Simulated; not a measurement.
Crystal: Ga2CoS4.

```
CELL_PARAMETERS angstrom
-2.64599 2.64599 5.25685
2.64599 -2.64599 5.25685
2.64599 2.64599 -5.25685
ATOMIC_POSITIONS crystal
Ga 0.25000 0.75000 0.50000
Ga 0.50000 0.50000 0.00000
Co 0.00000 0.00000 0.00000
S 0.63281 0.12513 0.01147
S 0.37866 0.36719 0.49232
S 0.87487 0.88634 0.50768
S 0.11366 0.62134 0.98853
```

The cell comes from a database or a generator and needn't be the stable form of this composition.

Program: an electronic-structure code. Alike in all runs: task projected density of states; potentials or basis built-in PAW; spin collinear, ferromagnetic start; cell as given; k mesh 7 × 7 × 7; cutoff (eV) 500; smearing fermi-dirac 0.05 eV.

Question: Order these runs on this cell by their band gap on the k mesh, lowest first.
A. level r2SCAN+U; U Co d U = 2 eV; hubbard projectors ortho-atomic (the default); double counting fll (the default)
B. level r2SCAN+U; U Co d U = 5 eV; hubbard projectors ortho-atomic (the default); double counting fll (the default)
C. level r2SCAN+U; U Co d U = 1 eV; hubbard projectors ortho-atomic (the default); double counting fll (the default)
D. level r2SCAN+U; U Co d U = 4 eV; hubbard projectors ortho-atomic (the default); double counting fll (the default)
E. level r2SCAN

Answer: E (1.43 eV), C (1.80 eV), A (2.05 eV), D (2.47 eV), B (2.66 eV).

Caveats: the magnetic or orbital state may not be the lowest; odd divisions of the mesh miss points on the zone boundary, where band edges often lie, so the gap on the mesh can be too wide; a cell with one magnetic atom can't hold antiferromagnetic order, which such compounds often take; the density of states is complete only up to the lowest level of the last band computed.

A k mesh can miss the band edges.

Not every run made on this cell is shown here.

Cost: 5 timed runs behind this (inputs of 7 atoms) needed 2.8 to 6.6 min of wall time each (median 3 min), on 4 threads of Arm Neoverse V2. Launch command: `dft run input.yaml --threads 4 --pin off --max-ram 11264MiB --backend cpu --events-out ev --progress --plain --runs-dir out`. The hosts were shared with other jobs. The program was a development build.
